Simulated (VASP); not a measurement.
A run of VASP 6.6.1 is set up as follows.

Contents of INCAR:

```
ALGO     = Normal         # electronic algorithm
EDIFF    = 1E-7           # SCF threshold, eV
ENCUT    = 520            # plane-wave cutoff, eV
GGA      = PE             # functional
ISIF     = 2              # what is computed and relaxed
ISMEAR   = -1             # smearing method
LASPH    = True           # aspherical terms in the spheres
LCHARG   = True           # write CHGCAR
LELF     = True           # ELF
LREAL    = False          # projectors in reciprocal space
LVHAR    = True         
LWAVE    = False          # write WAVECAR
NBANDS   = 18             # bands
NELM     = 100            # most SCF steps
PREC     = Accurate       # precision mode
SIGMA    = 0.05           # smearing width, eV
```

Contents of KPOINTS:

```
k-points
0
Gamma
  10 10 6
```

File POSCAR:

```
Ta2H
1.0
    1.7204951073     -2.3714690318      0.0000000000
    1.7204951073      2.3714690318      0.0000000000
    0.0000000000      0.0000000000      4.7585693900
Ta H
2 1
Direct
    0.5043910000     -0.0043220000      0.7427820000
   -0.0330270000      0.4775210000      0.2653760000
   -0.0044960000     -0.0106410000     -0.0015790000
```

Potentials or basis: VASP PAW PBE potentials, release 64 (Ta_pv, H).

The run is started by

```sh
$ cat potpaw_PBE.64/Ta_pv/POTCAR potpaw_PBE.64/H/POTCAR > POTCAR
$ mpirun -np 1 vasp_std > vasp.out
```

Question: What does it give for the largest force?

Answer: 0.871 eV/Å.

Question: Estimate the band gap on the k mesh.

Answer: None (metal or under the smearing width).

Question: What does it give for the pressure?

Answer: 2.5 GPa.

Forces in eV/Å, atoms in the order of the input:
```
Ta  -0.730  0.244 -0.409
Ta   0.697 -0.206  0.193
H    0.033 -0.037  0.216
```

The run has no spin-orbit coupling, so splittings on Ta are missing.

Run time: the PBE single point behind this (3 atoms in its input) took 85 s (wall time) on one MPI rank of Intel Xeon Platinum 8488C (Sapphire Rapids). The host was shared, so the time is rough.
